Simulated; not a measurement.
Two inputs for Cs₂SnH₆O₁₂

This input was run with an electronic-structure code:

```yaml
crystal:
  lattice:
    - [7.5575, 0.0, 0.0]
    - [-3.77875, 6.5449869891, 0.0]
    - [0.0, 0.0, 5.105]
  atoms:
    - { symbol: Cs, position: [0.6666666667, 0.3333333333, 0.6117888515] }
    - { symbol: Cs, position: [0.3333333333, 0.6666666667, 0.3882111485] }
    - { symbol: Sn, position: [0.0, 0.0, 0.5] }
    - { symbol: H, position: [0.2978267744, 0.02697777, -0.0004928792] }
    - { symbol: H, position: [0.97302223, 0.2708490044, -0.0004928792] }
    - { symbol: H, position: [0.7291509956, 0.7021732256, -0.0004928792] }
    - { symbol: H, position: [0.7021732256, 0.97302223, 1.0004928792] }
    - { symbol: H, position: [0.02697777, 0.7291509956, 1.0004928792] }
    - { symbol: H, position: [0.2708490044, 0.2978267744, 1.0004928792] }
    - { symbol: O, position: [0.263465885, 0.1881066579, 0.2705342907] }
    - { symbol: O, position: [0.8118933421, 0.0753592271, 0.2705342907] }
    - { symbol: O, position: [0.9246407729, 0.736534115, 0.2705342907] }
    - { symbol: O, position: [0.736534115, 0.8118933421, 0.7294657093] }
    - { symbol: O, position: [0.1881066579, 0.9246407729, 0.7294657093] }
    - { symbol: O, position: [0.0753592271, 0.263465885, 0.7294657093] }
    - { symbol: O, position: [0.3627833334, 0.0754414273, 0.1784794994] }
    - { symbol: O, position: [0.9245585727, 0.2873419061, 0.1784794994] }
    - { symbol: O, position: [0.7126580939, 0.6372166666, 0.1784794994] }
    - { symbol: O, position: [0.6372166666, 0.9245585727, 0.8215205006] }
    - { symbol: O, position: [0.0754414273, 0.7126580939, 0.8215205006] }
    - { symbol: O, position: [0.2873419061, 0.3627833334, 0.8215205006] }
kpoints:
  mp_grid: { grid: [4, 4, 5] }
scf:
  occupations: { method: fermi_dirac, width: 0.05 }
  algorithm: density_mixing
hamiltonian:
  xc: pbe
  pseudopotentials: { kind: paw }
output:
  forces: true
  stress: true
  populations: true
  efg:
    quadrupole_moments_barn: { Cs: -0.00343, Sn: -0.132, H: 0.00285783, O: -0.02558 }
    contact_densities: true
basis:
  ecutwfc: "250 eV"
total_charge: -1
```

The quadrupole moment typed for Sn is that of the 23.9 keV Mössbauer state of ¹¹⁹Sn; the ground state has I = 1/2 and no quadrupole moment.

It converged. Of its output the block on the nuclei alone is shown, without the SCF iterations, energies, forces and stress (one atom of each set):

```
--- PAW observables at the nuclei: V_zz in 10²¹ V/m², potentials from the cell's mean, atoms counted from 1 ---
  atom   1  Cs V_zz =    +1.730684   η = 0.0000   by run symmetry: allowed   C_q = -0.1435 MHz
            electrostatic potential = -9373.720487 V   contact ρ = 1900603.088008 e/Å³
  atom   3  Sn V_zz =    -0.707803   η = 0.0000   by run symmetry: allowed   C_q = +2.2591 MHz
            electrostatic potential = -8167.615846 V   contact ρ = 1236362.091717 e/Å³
  atom   4  H  V_zz =    +1.957073   η = 0.2683   by run symmetry: allowed   C_q = +0.1352 MHz
            electrostatic potential = -37.661694 V   contact ρ = 2.694005 e/Å³
  atom  10  O  V_zz =   +25.178634   η = 0.2982   by run symmetry: allowed   C_q = -15.5735 MHz
            electrostatic potential = -616.967868 V   contact ρ = 2162.469282 e/Å³
  atom  16  O  V_zz =   +22.399337   η = 0.7278   by run symmetry: allowed   C_q = -13.8545 MHz
            electrostatic potential = -616.363103 V   contact ρ = 2160.257162 e/Å³
```

**Question.** Can these gradients be trusted, and how do they compare with a run on standard settings?

**Answer.** Not as converged values. Against the standard input the change is `basis.ecutwfc`: not typed → 250 eV; `scf.algorithm`: not typed → density_mixing; `total_charge`: not typed → -1. A site carries the number of its first atom; V_zz in 10²¹ V/m².

| site | atom | V_zz standard | η standard | V_zz here | η here |
| --- | --- | --- | --- | --- | --- |
| Cs | 1 | 0.74 | 0.00 | 1.73 | 0.00 |
| Sn | 3 | -1.04 | 0.00 | -0.71 | 0.00 |
| H | 4 | 2.35 | 0.25 | 1.96 | 0.27 |
| O10 | 10 | 27.8 | 0.44 | 25.2 | 0.30 |
| O16 | 16 | 27.3 | 0.70 | 22.4 | 0.73 |

The largest change of V_zz is on O16, from 27.3 to 22.4. In per cent, |V_zz| changes by -17 on H, -18 to -9 on O (all sites that start above 2). The changed cell holds a charge of -1 on a uniform background, so it isn't the neutral crystal. It has an odd number of electrons and no spin polarisation, so the extra carrier is shared by both spins and spread out, where a real one carries spin and can localise. At these positions, which the reference run relaxed to, the changed run has forces up to 2.5 eV/Å, so its atoms aren't at their own equilibrium. The gap no longer holds the Fermi energy in the changed run, so its gradients also hang on the k-mesh and the smearing. New warnings: cutoff below recommended. In the changed run the cutoff of 250 eV lies below the one recommended for these PAW files, so its values aren't converged ones.

On the reference run: Without spin–orbit coupling (the program notes it for Cs and Sn) the gradients can shift by some per cent, and by up to a factor of two, as the program warns.

Cost: of two timed runs behind this (inputs of 21 atoms), the shorter took 5.2 s of wall time and the longer 31 s, on 4 threads of Intel Xeon Platinum 8488C (Sapphire Rapids). Launch command: `dft run input.yaml --threads 4 --pin off --max-ram 8192MiB --backend cpu --events-out ev --progress --plain --runs-dir out`. The hosts were shared, and the program was a development build.
